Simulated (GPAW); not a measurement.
Runs of GPAW 26.7.0 on Si. The structure is cubic, space group Fd-3m (No. 227). Conventional cell: a = 5.444 Å, b = 5.444 Å, c = 5.444 Å, α = 90.00°, β = 90.00°, γ = 90.00°. Si (site symmetry -43m) is surrounded by 4 Si at 2.36 Å. 

```tsv
task	level	potentials or basis	cell	k mesh	cutoff (eV)	smearing	maxiter	optimizer	fmax	max steps	convergence	gap on the mesh (eV)	pressure (GPa)	relaxed volume (Å³/atom)
relaxation of cell and atoms	r2SCAN	GPAW PAW data sets (gpaw-data 1.2.1), pw	relaxed	8 × 8 × 8	600	fermi-dirac 0.05 eV	150	BFGS	0.02 eV/Å	60	density=1e-05 forces=0.0001	0.82	0.0	20.23
relaxation of cell and atoms	LDA	the program's PAW data sets (release 1.2.1) made for this functional, pw	relaxed	8 × 8 × 8	600	fermi-dirac 0.05 eV	150	BFGS	0.02 eV/Å	60	density=1e-05 forces=0.0001	(b)	0.0	19.75
single point	LDA	the program's PAW data sets (release 1.2.1) made for this functional, pw	as given	7 × 7 × 7	450	fermi-dirac 0.05 eV	120	-	-	-	default	0.48	(c)	-
dielectric tensor	LDA	the program's PAW data sets (release 1.2.1) made for this functional, pw	as given	7 × 7 × 7	450	fermi-dirac 0.001 eV	150	-	-	-	-	0.48	-	-
relaxation of cell and atoms	PBEsol	PAW data sets generated in the run's folder for this functional, pw	relaxed	8 × 8 × 8	600	fermi-dirac 0.05 eV	150	BFGS	0.02 eV/Å	60	density=1e-05 forces=0.0001	(a)	0.0	20.11
relaxation of cell and atoms	revPBE	the program's PAW data sets (release 1.2.1) made for this functional, pw	relaxed	8 × 8 × 8	600	fermi-dirac 0.05 eV	150	BFGS	0.02 eV/Å	60	density=1e-05 forces=0.0001	0.72	0.1	20.77
```

Alike in all rows: no spin polarisation.

Fill in the values left out.

(a) 0.52; (b) 0.50; (c) -1.9.

Caveats: the real-space grid changes only in steps as the cell moves (some runs); an odd mesh through Γ misses points on the zone boundary, where band edges often lie (some runs); the PAW data sets were made with another functional, which shifts forces and pressure a little (some runs); the cutoff is short for stress and forces, so pressures can be off by a GPa or more (some runs); the gap is small at this level, which inflates the dielectric constant (some runs); the long-wavelength limit can be off by a per cent or two (some runs).

Runs at the PBE level aren't shown here.

Run times: 6 timed runs behind this (inputs of 2 atoms) needed 3.2 s to 2.5 min of wall time each (median 25 s), on one thread of Arm Neoverse V1 or Arm Neoverse V2. Of these: LDA single point, 3.2 s; PBEsol cell relaxation, 24 s; LDA cell relaxation, 24 s; revPBE cell relaxation, 25 s; r2SCAN cell relaxation, 1.9 min. Each time covers all that its run computed. The hosts were shared with other jobs.
